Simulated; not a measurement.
# MnPt: how the settings move a single-point run

Aim: see which settings change the result for MnPt, by how much, and at what cost.

Method: reference: DFT, PBE, all-electron LAPW, scalar-relativistic.

## Step 1: The system as given

Symmetry: P4/mmm, No. 123, tetragonal system. The conventional cell has a = 2.830 Å, b = 2.830 Å, c = 3.660 Å, α = 90.00°, β = 90.00°, γ = 90.00°. Mn (site symmetry 4/mmm) has 8 Pt at 2.71 Å and 4 Mn at 2.83 Å as nearest neighbours. Around Pt (site symmetry 4/mmm) lie 8 Mn at 2.71 Å and 4 Pt at 2.83 Å.

Structure file:

```xyz
4
Lattice="2.8300 0.0000 0.0000 0.0000 2.8300 0.0000 0.0000 0.0000 7.3200" Properties=species:S:1:pos:R:3 pbc="T T T"
Mn    0.0000    0.0000    0.0000
Mn    0.0000    0.0000    3.6600
Pt    1.4150    1.4150    1.8300
Pt    1.4150    1.4150    5.4900
```

## Step 2: The reference run

input.yaml reads:

```yaml
crystal:
  lattice:
    - [2.83, 0.0, 0.0]
    - [0.0, 2.83, 0.0]
    - [0.0, 0.0, 7.32]
  atoms:
    - { symbol: Mn, position: [0.0, 0.0, 0.0], spin: 4.0 }
    - { symbol: Mn, position: [0.0, 0.0, 0.5], spin: 4.0 }
    - { symbol: Pt, position: [0.5, 0.5, 0.25] }
    - { symbol: Pt, position: [0.5, 0.5, 0.75] }
magnetization:
  spin_polarized: true
kpoints:
  mp_grid: { grid: [11, 11, 4] }
scf:
  occupations: { method: fermi_dirac, width: 0.05 }
  lower_state_search: "off"
hamiltonian:
  xc: pbe
  pseudopotentials: { kind: all_electron, lapw: { basis_error: 0.001 } }
output:
  forces: true
  stress: true
  eigenvalues: true
  populations: true
```

On the command line:

```sh
dft run input.yaml --threads 2 --pin off --max-ram 6144MiB --backend cpu --events-out ev --progress --plain --runs-dir out
```

From the output:

```text
[...]
Basis set: ecut = 265.71886752690176 eV, 583 PW (Γ), exchange–correlation at level 2
[...]
Magnetic group: BNS 123.339 (UNI 999), of the structure as read, at distance tolerance 3.9e-5 Å
k-points: 63 of 484
[...]
SCF iter   1: F=—  HF=-1064975.240018 eV  |F-HF|=—  |Δ(HF+E_count)|=         —  Δρ=6.79e-2 (↑3.77e-2 ↓6.79e-2)  dr2=1.18e1  dr2_m=3.18e-1  M=6.108 μB ∫|m|=6.326 μB  β_m=0.30  ethr=1.03e-2  ⟨swp⟩=2.0  Hψ=58766  notcnv=0
preconditioner: auto → Kerker (q_TF=auto, 3.048 Å⁻¹)  [metal: Δε(μ)=0.014 eV  Ē_g=11.057 eV  σ=0.050 eV  W_gap=0.07  n_scr=26 (ndim 8)  ℏωp=28.3 eV  f_vac=0.000  D(μ)=6.28/eV (n_scr^D=74)]
[...]
SCF iter   2: F=—  HF=-1064975.157851 eV  |F-HF|=—  |Δ(HF+E_count)|=   8.22e-2  Δρ=4.03e-2 (↑4.03e-2 ↓2.92e-2)  dr2=5.22e0  dr2_m=2.28e-2  M=7.411 μB ∫|m|=7.460 μB  β_m=0.30  ethr=1.03e-2  ⟨swp⟩=2.2  Hψ=26978  notcnv=0
[...]
SCF iter  14: F=—  HF=-1064972.158906 eV  |F-HF|=—  |Δ(HF+E_count)|=   2.89e-8  Δρ=5.05e-6 (↑4.25e-6 ↓5.05e-6)  dr2=1.13e-7  dr2_m=1.65e-10  M=8.307 μB ∫|m|=8.508 μB  β_m=0.73  ethr=2.57e-10  ⟨swp⟩=2.0  Hψ=26291  notcnv=0
SCF iter  15: F=-1064972.158906 eV  HF=-1064972.158906 eV  |F-HF|=4.26e-8  |Δ(HF+E_count)|=   2.84e-8  Δρ=1.59e-6 (↑1.18e-6 ↓1.59e-6)  dr2=7.71e-9  dr2_m=3.80e-11  M=8.307 μB ∫|m|=8.508 μB  ethr=9.92e-11  ⟨swp⟩=2.0  Hψ=26291  notcnv=0
[...]
SCF converged after 15 iterations
Magnetization: 8.3071 μB (61.1535 up, 52.8465 down)
[...]
Free energy (F): -1064972.158906 eV
[...]
E sigma→0 (E₀):  -1064972.148768 eV
[...]
Fermi energy:    22.372407 eV
[...]
  P = ⅓ Tr σ = 4.0213 GPa (40.213 kbar)
[...]
```

It took 97 s on 2 threads of Arm Neoverse V2, shared host; peak memory 1.3 GiB.

## Step 3: Changed: mp_grid.shift [0.5, 0.5, 0.5], occupations.method tetrahedron_uncorrected, dispersion d3bjatm, width left out

Changes to input.yaml since step 2:

```diff
@@ -13,5 +13,5 @@
 kpoints:
-  mp_grid: { grid: [11, 11, 4] }
+  mp_grid: { grid: [11, 11, 4], shift: [0.5, 0.5, 0.5] }
 scf:
-  occupations: { method: fermi_dirac, width: 0.05 }
+  occupations: { method: tetrahedron_uncorrected }
   lower_state_search: "off"
@@ -20,2 +20,3 @@
   pseudopotentials: { kind: all_electron, lapw: { basis_error: 0.001 } }
+  dispersion: d3bjatm
 output:
```

On the command line:

```sh
dft run input.yaml --threads 2 --pin off --max-ram 6144MiB --backend cpu --events-out ev --progress --plain --runs-dir out
```

The program printed, shortened:

```text
Mn: projections on atomic orbitals take those of the free atom 1s2 2s2 2p6 3s2 3p6 3d5 4s2, of charge +0.00 (hamiltonian.pseudopotentials.projection_atoms)
Pt: projections on atomic orbitals take those of the free atom 1s2 2s2 2p6 3s2 3p6 3d10 4s2 4p6 4d10 4f14 5s2 5p6 5d9 6s1, of charge +0.00 (hamiltonian.pseudopotentials.projection_atoms)
LAPW: plane waves up to 8.351 Å⁻¹, error target 1.0e-3 eV per atom; small_component_spin mean_spin; Mn in spheres of 1.315 Å, 15 of its electrons in bands, Dirac shells []; Pt in spheres of 1.397 Å, 42 of its electrons in bands, Dirac shells []
[...]
Pseudopotentials: kind: all_electron
Pseudopotential: Mn, LAPW, valence charge 15, Koelling and Harmon's equation, gaussian nucleus
Pseudopotential: Pt, LAPW, valence charge 42, Koelling and Harmon's equation, gaussian nucleus
Functional definition: PBE
[...]
davidson cushion auto → on  (no smearing: the cushion is to keep the highest requested band from converging to the state above it; pin scf.eigensolver.cushion to override)
Crystal: 4 atoms, lattice volume = 58.625 Å³
Basis set: ecut = 265.71886752690176 eV, 583 PW (Γ), exchange–correlation at level 2
Bands: 74, of which v1, the nominal top of the filled ones, is band 57 counted from 1 (56 counted from 0)
Symmetry: 32 space group operations
Space group: P4/mmm (ITA 123), of the structure as read, at distance tolerance 3.9e-5 Å
[...]
SCF iter  15: F=-1064973.857305 eV  HF=-1064973.857305 eV  |F-HF|=1.86e-9  |Δ(HF+E_count)|=   2.93e-8  Δρ=3.62e-7 (↑2.29e-7 ↓3.62e-7)  dr2=1.29e-10  dr2_m=1.45e-11  M=8.315 μB ∫|m|=8.509 μB  ethr=7.93e-11  ⟨swp⟩=2.0  Hψ=18900  notcnv=0
[...]
SCF converged after 15 iterations
Magnetization: 8.3148 μB (61.1574 up, 52.8426 down)
Absolute magnetization: 8.5092 μB (∫|ρ↑−ρ↓|)
Spin contamination: 0.1954 ħ² per cell (⟨S²⟩ above its minimum at these occupations)
Per-site moments (μB) at R_I (Å): [(3.77252136768581, 1.3150832641815093), (3.77252136768581, 1.3150832641815093), (0.3567128081698314, 1.3966228004304162), (0.3567128081698314, 1.3966228004304162)]
Free energy (F): -1064973.857305 eV
[...]
E sigma→0 (E₀):  -1064973.857305 eV
Entropy (-TS):   -0.000523 eV (-0.131 meV/atom)
Fermi energy:    22.365435 eV
[...]
--- Forces (eV/Å), atoms counted from 1 ---
  atom   1  Mn    -0.00000000    -0.00000000     0.00000000
  atom   2  Mn    -0.00000000     0.00000000     0.00000000
  atom   3  Pt     0.00000000     0.00000000     0.00000000
  atom   4  Pt     0.00000000    -0.00000000     0.00000000
[...]
--- Stress (GPa, compression-positive) ---
        1.617579       0.000000       0.000000
        0.000000       1.617579       0.000000
        0.000000       0.000000      -3.558267
  P = ⅓ Tr σ = -0.1077 GPa (-1.077 kbar)
--- Band table (eV; the first three rows and the last of 84) ---
[...]
--- Löwdin populations: 4 sites ---
  site symbol       q [e]    m [muB]
     0     Mn     24.5099     3.8859
     1     Mn     24.5099     3.8859
     2     Pt     78.1236     0.3352
     3     Pt     78.1236     0.3352
  spilling = 0.003558 (of n_electrons = 206.000000)
```

Run time: 65 s. Hardware: 2 threads of Arm Neoverse V2, shared host; peak memory 1 GiB.

The energy moves by -427.1 meV/atom, nearly all of it the dispersion term itself (-443.6 meV/atom); that offset belongs to the model and is no gain or loss of stability; the pressure goes from 4.0 to -0.1 GPa.

## Step 4: Side by side

| run | ending | energy change | pressure (GPa) | abs. moment (μB) | force (eV/Å) | cycles | time |
| --- | --- | --- | --- | --- | --- | --- | --- |
| reference | converged | 0 | 4.0 | 8.51 | 0.00 | 15 | 97 s |
| 1: mp_grid.shift [0.5, 0.5, 0.5], occupations.method tetrahedron_uncorrected, dispersion d3bjatm, width left out | converged | -427.1 meV/atom (σ→0) (offset of the dispersion model) | -0.1 | 8.51 | 0.00 | 15 | 65 s |

Residual by cycle in the longest SCF loop of each run; runs are numbered as in the table. The quantity is the density residual dr2, in eV.

| cycle | reference | run 1 |
| --- | --- | --- |
| 1 | 11.8 | 11.9 |
| 2 | 5.22 | 5.35 |
| 4 | 0.0205 | 0.0196 |
| 5 | 0.0096 | 0.00882 |
| 6 | 0.009 | 0.00685 |
| 7 | 0.00291 | 0.00284 |
| 9 | 4.0e-4 | 3.0e-4 |
| 10 | 7.5e-5 | 5.8e-5 |
| 11 | 3.6e-6 | 2.0e-6 |
| 12 | 6.9e-7 | 1.8e-7 |
| 14 | 1.1e-7 | 9.0e-8 |
| 15 | 7.7e-9 | 1.3e-10 |

**Reading.** The energy moves by -427.1 meV/atom, nearly all of it the dispersion term itself (-443.6 meV/atom); that offset belongs to the model and is no gain or loss of stability; the pressure goes from 4.0 to -0.1 GPa.
